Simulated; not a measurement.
# Trial structures of NaH

NaH was placed in 14 structures, taken from a database of computed structures, borrowed from other compounds or built from prototypes, and relaxed with PBEsol and then r2SCAN+rVV10, symmetry kept. Energies are static, from a final single point; gaps are the least over its mesh and special points. Computed values for non-magnetic cells; some structures come from databases, others from prototypes and may be hypothetical.

| start | ends in | volume (Å³/atom) | energy, r2SCAN+rVV10 (meV/atom) | gap, r2SCAN+rVV10 (eV) | shaken (PBEsol) |
| --- | --- | --- | --- | --- | --- |
| GeS type (No. 62) | Fm-3m | 13.61 | 0 | 4.38 | returns (16 atoms) |
| rocksalt | Fm-3m | 13.64 | 0 | 4.37 | returns (16 atoms) |
| BP type (No. 216) | F-43m | 17.31 | 77 | 3.99 | returns (16 atoms) |
| NiAs type | P6_3/mmc | 13.75 | 45 | 3.97 | returns (16 atoms) |
| wurtzite | P6_3/mmc | 16.16 | 43 | 3.59 | returns (16 atoms) |
| zincblende | F-43m | 17.35 | 77 | 3.99 | returns (16 atoms) |
| HgS type (No. 154) | Fm-3m | 13.62 | 0 | 4.38 | returns (12 atoms) |
| h-MgO type | P6_3/mmc | 16.16 | 43 | 3.59 | returns (16 atoms) |
| HgF type (No. 139) | I4/mmm | 17.76 | 92 | 2.78 | not tested |
| CsCl type (No. 221) | Pm-3m | 12.46 | 153 | 1.55 | falls 149 meV |
| TlCl type (No. 63) | Cmcm | 14.52 | 73 | 3.70 | falls 66 meV |
| CsCl type | Pm-3m | 12.46 | 153 | 1.55 | falls 104 meV |
| database cell Fm-3m (2 atoms) | Fm-3m | 13.64 | 0 | 4.37 | returns (16 atoms) |
| BeO type (No. 186) | P6_3/mmc | 16.16 | 43 | 3.59 | returns (16 atoms) |

Energies count from the lowest cell; the last column tells what a randomly displaced small cell does when relaxed without symmetry, which tests only the distortions that fit it.

Of the symmetric cells the lowest is the one started from database cell Fm-3m (2 atoms), which ends in Fm-3m (No. 225), 43 meV an atom below the next (h-MgO type). With PBEsol some shaken cells land within 15 meV an atom of the lowest symmetric one. Other structures, not tried here, could lie lower.

The start from rocksalt, HgS type (No. 154), GeS type (No. 62) relaxes into the same structure as database cell Fm-3m (2 atoms). The start from wurtzite, BeO type (No. 186) relaxes into the same structure as h-MgO type. The start from BP type (No. 216) relaxes into the same structure as zincblende. The start from CsCl type (No. 221) relaxes into the same structure as CsCl type. The falls are PBEsol's, in meV an atom on the shaken cell's own mesh; a cell that falls isn't a minimum, and its place in the table may change once it distorts.

The cells in order of energy (the first three):
- database cell Fm-3m (2 atoms): Fm-3m, 13.64 Å³ an atom. Around Na lie 6 H at 2.39 Å; around H lie 6 Na at 2.39 Å.
- h-MgO type: P6_3/mmc, 16.16 Å³ an atom. Na is surrounded by 5 H at 2.27–2.41 Å; H is surrounded by 5 Na at 2.27–2.41 Å.
- NiAs type: P6_3/mmc, 13.75 Å³ an atom. Na is surrounded by 6 H at 2.40 Å; H is surrounded by 6 Na at 2.40 Å.

The lowest symmetric cell:
```yaml
crystal:
  lattice:
    - [0.00000, 2.38931, 2.38931]
    - [2.38931, 0.00000, 2.38931]
    - [2.38931, 2.38931, 0.00000]
  atoms:
    - { symbol: Na, position: [0.00000, 0.00000, 0.00000] }
    - { symbol: H, position: [0.50000, 0.50000, 0.50000] }
```

Wall-clock times: r2SCAN+rVV10 single point (14 runs, 2 to 8 atoms), 1.8 to 20 s each on 2 threads; r2SCAN+rVV10 relaxation (14 runs, 2 to 8 atoms), 3.3 to 80 s each on 2 threads; PBEsol relaxation (27 runs, 2 to 16 atoms), 0.88 to 60 s each on 2 threads, plus one NVIDIA H100 GPU for 13 of the runs. They ran on 2 threads of AMD EPYC 7R13 (Zen 3), plus one NVIDIA H100 GPU for 13 of the runs. Launch command of the longest: `dft run input.yaml --threads 2 --pin off --max-ram 29491MiB --backend cpu --events-out ev --progress --plain --runs-dir out`. This isn't a like-for-like benchmark. The hosts were shared, so the times are rough. The program was a development build.
